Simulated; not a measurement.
MnPd:

```
CELL_PARAMETERS angstrom
3.11013 0.00000 0.00000
0.00000 3.11013 0.00000
0.00000 0.00000 3.11013
ATOMIC_POSITIONS crystal
Pd 0.50000 0.50000 0.50000
Mn 0.00000 0.00000 0.00000
```

The cell comes from a database or a generator and needn't be the stable form of this composition.

```yaml
Program: an electronic-structure code
Task: relaxation of cell and atoms
Functional: RPBE
Dispersion: D3(BJ)
Potentials_or_basis: built-in PAW
Cutoff: "420 eV (not typed: the program's choice for these potentials)"
k_mesh: 9 × 9 × 9
Occupations: fermi-dirac, width 0.05 eV
Spin: collinear spin, ferromagnetic start
Starting_moments: "[0.0, 4.0] μB"
```

At the start: volume 15.04 Å³/atom.

**Question.** Where does the relaxation end?

**Answer.** It ends after 7 steps and the volume is 13.06 Å³/atom (-13.2 %); space group Pm-3m (No. 221, to 0.05 Å); moment 4.30 μB per cell.

The path:
```
step  energy change (eV)  largest force (eV/Å)  volume (Å³)
   1              0.0000                0.0000        30.08
   2             -0.3207                0.0000        25.90
   3             -0.3217                0.0000        26.18
   4             -0.3219                0.0000        26.12
   5             -0.3182                0.0000        26.12
   6             -0.3182                0.0000        26.12
   7             -0.3182                0.0000        26.12
```

Final structure:
```
Pd Mn
1.0
     2.96722    0.00000    0.00000
     0.00000    2.96722    0.00000
     0.00000    0.00000    2.96722
Pd Mn
1 1
Direct
  0.50000 0.50000 0.50000
  0.00000 0.00000 0.00000
```

Caveat: the plane-wave basis is chosen anew once the cell has moved, so the energies of steps on either side of that aren't comparable; pairwise dispersion overbinds metals, which lowers pressure and volume; the PAW data sets come from PBE, with cores solved anew for the run's functional, which leaves a small shift of forces and pressure.

The RPBE+D3(BJ) cell relaxation behind this (2 atoms in its input) took 11 s of wall time on 2 threads of Arm Neoverse V2, with a peak memory of 0.33 GiB. Launch command: `dft run input.yaml --threads 2 --pin off --max-ram 5632MiB --backend cpu --events-out ev --progress --plain --runs-dir out`. The host was shared, and the program was a development build.
